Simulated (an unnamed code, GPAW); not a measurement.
## A script for ZnSnP2 (PBE in single-zeta orbitals)

These are simulated results from GPAW 26.7.0, not measurements. The cell began as a database structure and was relaxed with r2SCAN in plane waves (unnamed code). It may be hypothetical. All runs are without spin polarisation.

The symmetry is P-4m2 (No. 115, tetragonal); a = 4.005 Å, c = 5.630 Å in the conventional setting, 22.58 Å³ an atom. Around Zn lie 4 P at 2.38 Å; around Sn lie 4 P at 2.52 Å; around P lie 2 Zn at 2.38 Å and 2 Sn at 2.52 Å.

The basis is minimal: single zeta, one radial function for each shell that the log's basis lists. It describes the filled bands fairly and the empty ones poorly.

The script, run.py:

```python
import json
from ase import Atoms
from gpaw import GPAW, PW, FermiDirac

atoms = Atoms(['Zn', 'Sn', 'P', 'P'],
              cell=[[4.005225, 0.0, 0.0], [0.0, 4.005225, 0.0], [0.0, 0.0, 5.629962]],
              scaled_positions=[[0.0, 0.0, -0.0], [0.5, 0.5, 0.5], [-0.0, 0.5, 0.22692], [0.5, 0.0, 0.77308]],
              pbc=True)
calc = GPAW(mode='lcao', basis='sz(dzp)', h=0.2, xc='PBE', kpts={'size': (4, 4, 4), 'gamma': True},
            occupations=FermiDirac(0.02), maxiter=100, legacy_gpaw=True, txt='gpaw.txt')
atoms.calc = calc
res = {'energy': atoms.get_potential_energy(force_consistent=True)}
res['electrons'] = calc.get_number_of_electrons()
res['k'] = calc.get_ibz_k_points().tolist()
res['levels'] = [calc.get_eigenvalues(kpt=i).tolist() for i in range(len(res['k']))]
points = [[0.0, 0.0, 0.0], [0.0, 0.5, 0.0], [0.5, 0.5, 0.0], [0.0, 0.0, 0.5], [0.0, 0.5, 0.5], [0.5, 0.5, 0.5]]
bands = calc.fixed_density(kpts=points, symmetry='off', txt='bands.txt')
res['points'] = [bands.get_eigenvalues(kpt=i).tolist() for i in range(len(points))]
json.dump(res, open('results.json', 'w'))
print('free energy (eV):', round(res['energy'], 5))
```

Command: `python run.py`.

The log gpaw.txt, trimmed of paths, versions and times, then the last line on the terminal. An iter line gives the energy in eV and the logarithms of the changes of orbitals (plane waves alone) and density (c: converged):

```
___ ___ ___ _ _ _
 |   |   |_  | | | |

 | | | | | . | | | |

 |__ |  _|___|_____|  26.7.0
 |___|_|

Input parameters:
  basis: sz(dzp)
  h: 0.2
  kpts: {gamma: True,
         size: (4, 4, 4)}
  maxiter: 100
  mode: lcao
  occupations: {fixmagmom: False,
                name: fermi-dirac,
                width: 0.02}
  xc: PBE

System changes: positions, numbers, cell, pbc, initial_charges, initial_magmoms

Initialize ...

species:
  Zn:
    name:    Zinc
    Z:       30.0
    valence: 12
    core:    18
    charge:  0.0  # [|e|]
    compensation charges:
      type: gauss
      rc: 0.37  # [Å]
      lmax: 2
    cutoffs:
      filter: 2.14  # [Å]
      core: 2.28  # [Å]
    projectors
    | kind |    occ | energy [eV] | rcut [Å] |

    |------|--------|-------------|----------|

    |   4s |  2.000 |      -5.977 |    1.286 |

    |   4p |  0.000 |      -1.117 |    1.270 |

    |   3d | 10.000 |     -10.142 |    1.180 |

    |    s |        |      21.234 |    1.286 |

    |    p |        |      26.095 |    1.270 |

    |    d |        |      17.070 |    1.180 |

    LCAO basis set for Zn:
      Name: sz(dzp)
      Number of radial functions: 3
      Number of spherical harmonics: 9
        l=0, rc=8.1562 Bohr: 4s-sz confined orbital
        l=1, rc=12.4062 Bohr: 4p-sz confined orbital
        l=2, rc=4.3594 Bohr: 3d-sz confined orbital
      Number of RI-basis functions 0

  Sn:
    name:    Tin
    Z:       50.0
    valence: 14
    core:    36
    charge:  0.0  # [|e|]
    compensation charges:
      type: gauss
      rc: 0.38  # [Å]
      lmax: 2
    cutoffs:
      filter: 2.23  # [Å]
      core: 2.35  # [Å]
    projectors
    | kind |    occ | energy [eV] | rcut [Å] |

    |------|--------|-------------|----------|

    |   5s |  2.000 |     -10.538 |    1.201 |

    |   5p |  2.000 |      -3.696 |    1.270 |

    |   4d | 10.000 |     -25.845 |    1.185 |

    |    s |        |      16.674 |    1.201 |

    |    p |        |      23.515 |    1.270 |

    |    d |        |       1.367 |    1.185 |

    LCAO basis set for Sn:
      Name: sz(dzp)
      Number of radial functions: 3
      Number of spherical harmonics: 9
        l=0, rc=7.1250 Bohr: 5s-sz confined orbital
        l=1, rc=9.5469 Bohr: 5p-sz confined orbital
        l=2, rc=4.0625 Bohr: 4d-sz confined orbital
      Number of RI-basis functions 0

  P:
    name:    Phosphorus
    Z:       15.0
    valence: 5
    core:    10
    charge:  0.0  # [|e|]
    compensation charges:
      type: gauss
      rc: 0.30  # [Å]
      lmax: 2
    cutoffs:
      filter: 1.69  # [Å]
      core: 1.81  # [Å]
    projectors
    | kind |    occ | energy [eV] | rcut [Å] |

    |------|--------|-------------|----------|

    |   3s |  2.000 |     -13.968 |    0.953 |

    |   3p |  3.000 |      -5.506 |    0.953 |

    |    s |        |      13.244 |    0.953 |

    |    p |        |      21.705 |    0.953 |

    |    d |        |       0.000 |    0.953 |

    LCAO basis set for P:
      Name: sz(dzp)
      Number of radial functions: 2
      Number of spherical harmonics: 4
        l=0, rc=6.0938 Bohr: 3s-sz confined orbital
        l=1, rc=7.7031 Bohr: 3p-sz confined orbital
      Number of RI-basis functions 0

Reference energy: -235477.847277  # eV

Spin-paired calculation

Convergence criteria:
 Maximum [total energy] change in last 3 cyles: 0.0005 eV / valence electron
 Maximum integral of absolute [dens]ity change: 0.0001 electrons / valence electron
 Maximum integral of absolute [eigenst]ate change: 4e-08 eV^2 / valence electron
 Maximum number of scf [iter]ations: 100
 (Square brackets indicate name in SCF output, whereas a 'c' in
 the SCF output indicates the quantity has converged.)

Symmetries present (total): 8

  ( 1  0  0)  ( 1  0  0)  ( 0  1  0)  ( 0  1  0)  ( 0 -1  0)  ( 0 -1  0)
  ( 0  1  0)  ( 0 -1  0)  ( 1  0  0)  (-1  0  0)  ( 1  0  0)  (-1  0  0)
  ( 0  0  1)  ( 0  0  1)  ( 0  0 -1)  ( 0  0 -1)  ( 0  0 -1)  ( 0  0 -1)

  (-1  0  0)  (-1  0  0)
  ( 0  1  0)  ( 0 -1  0)
  ( 0  0  1)  ( 0  0  1)

64 k-points: 4 x 4 x 4 Monkhorst-Pack grid + [1/8,1/8,1/8]
18 k-points in the irreducible part of the Brillouin zone
       k-points in crystal coordinates                weights
   0:     0.00000000    0.00000000    0.00000000          1/64
   1:     0.00000000    0.00000000    0.25000000          2/64
   2:     0.00000000    0.00000000    0.50000000          1/64
   3:     0.25000000    0.00000000    0.00000000          4/64
   4:     0.25000000    0.00000000    0.25000000          8/64
   5:     0.25000000    0.00000000    0.50000000          4/64
   6:     0.25000000    0.25000000    0.00000000          4/64
   7:     0.25000000    0.25000000    0.25000000          8/64
   8:     0.25000000    0.25000000    0.50000000          4/64
   9:     0.50000000    0.00000000    0.00000000          2/64
          ...
  17:     0.50000000    0.50000000    0.50000000          1/64

Wave functions: LCAO
  Diagonalizer: Serial LAPACK
  Atomic Correction: dense with blas
  Data-type: complex

Occupation numbers: Fermi-Dirac:
  width: 0.0200  # eV

Eigensolver
   LCAO using direct dense diagonalizer

Densities:
  Coarse grid: 20*20*28 grid
  Fine grid: 40*40*56 grid
  Total Charge: 0.000000

Density mixing:
  Method: separate
  Backend: msr1
  Linear mixing parameter: 0.05
  old densities: 10
  Width of damping distribution: 1.1
  Damping of long wavelength oscillations: 20

Hamiltonian:
  XC and Coulomb potentials evaluated on a 40*40*56 grid
  Using the PBE Exchange-Correlation functional
  Interpolation: tri-quintic (5. degree polynomial)
  Poisson solver: FastPoissonSolver using
    Stencil: 6*3+1=19 point O(h^6) finite-difference Laplacian
    FFT axes: [np.int64(0), np.int64(1), np.int64(2)]
    FST axes: []

XC parameters: PBE with 2 nearest neighbor stencil

Total number of cores used: 1

Number of atoms: 4
Number of atomic orbitals: 26
Number of bands in calculation: 26
Number of valence electrons: 36
Bands to converge: occupied

... initialized

Initializing position-dependent things.

Density initialized from atomic densities
   .---------.
  /|         |

 * |         |

 | |         |

 | |  PSn    |

 | |         |

 |P|         |

 | .---------.
 |/         /
 Zn--------*
Positions:
   0 Zn     0.000000    0.000000    0.000000    ( 0.0000,  0.0000,  0.0000)
   1 Sn     2.002613    2.002613    2.814981    ( 0.0000,  0.0000,  0.0000)
   2 P      0.000000    2.002613    1.277551    ( 0.0000,  0.0000,  0.0000)
   3 P      2.002613    0.000000    4.352411    ( 0.0000,  0.0000,  0.0000)

Unit cell:
           periodic     x           y           z      points  spacing
  1. axis:    yes    4.005225    0.000000    0.000000    20     0.2003
  2. axis:    yes    0.000000    4.005225    0.000000    20     0.2003
  3. axis:    yes    0.000000    0.000000    5.629962    28     0.2011

  Lengths:   4.005225   4.005225   5.629962
  Angles:   90.000000  90.000000  90.000000

Effective grid spacing dv^(1/3) = 0.2005

iter:   1   -13.724203        c
iter:   2   -13.651807        c -1.23
iter:   3   -13.384305        c -1.26
iter:   4   -13.381586        c -1.96
iter:   5   -13.381509c       c -2.52
iter:   6   -13.381441c       c -3.47
iter:   7   -13.381436c       c -3.95
iter:   8   -13.381436c       c -4.60c

Converged after 8 iterations.

Energy contributions relative to reference atoms: (reference = -235477.847277)

Kinetic:        +68.745188
Potential:      -60.212493
External:        +0.000000
XC:             -22.068962
Entropy (-ST):   -0.000000
Local:           +0.154831
SIC:             +0.000000
--------------------------
Free energy:    -13.381436
Extrapolated:   -13.381436

Showing only first 2 kpts
 Kpt  Band  Eigenvalues  Occupancy
  0    16      5.13640    1.99999
  0    17      5.13640    1.99999
  0    18      5.60893    0.00002
  0    19      7.42598    0.00000

  1    16      4.51165    2.00000
  1    17      4.51165    2.00000
  1    18      6.77382    0.00000
  1    19      7.66882    0.00000

Fermi level: 5.37977

Gap: 0.473 eV
Transition (v -> c):
  (s=0, k=0, n=17, [0.00, 0.00, 0.00]) -> (s=0, k=0, n=18, [0.00, 0.00, 0.00])
No difference between direct/indirect transitions

free energy (eV): -13.38144
```

The gap in the log is over the mesh alone; results.json adds the listed points. PBE in single-zeta orbitals gives a gap of 0.47 eV. On the same cell, plane-wave PBE (unnamed code, 6×6×4 k points and the special points) gives a gap of 0.56 eV and r2SCAN a gap of 0.86 eV; on shared hosts these took about 9.5 and 22 core-seconds on the 4-atom cell. Spin-orbit coupling, left out in all these runs, can cut or reorder the gap by tenths of an eV, up to about 1 eV with Pb or Bi.

No spin-orbit coupling is included; it can move band edges with weight on the heavy atoms by tenths of an eV.
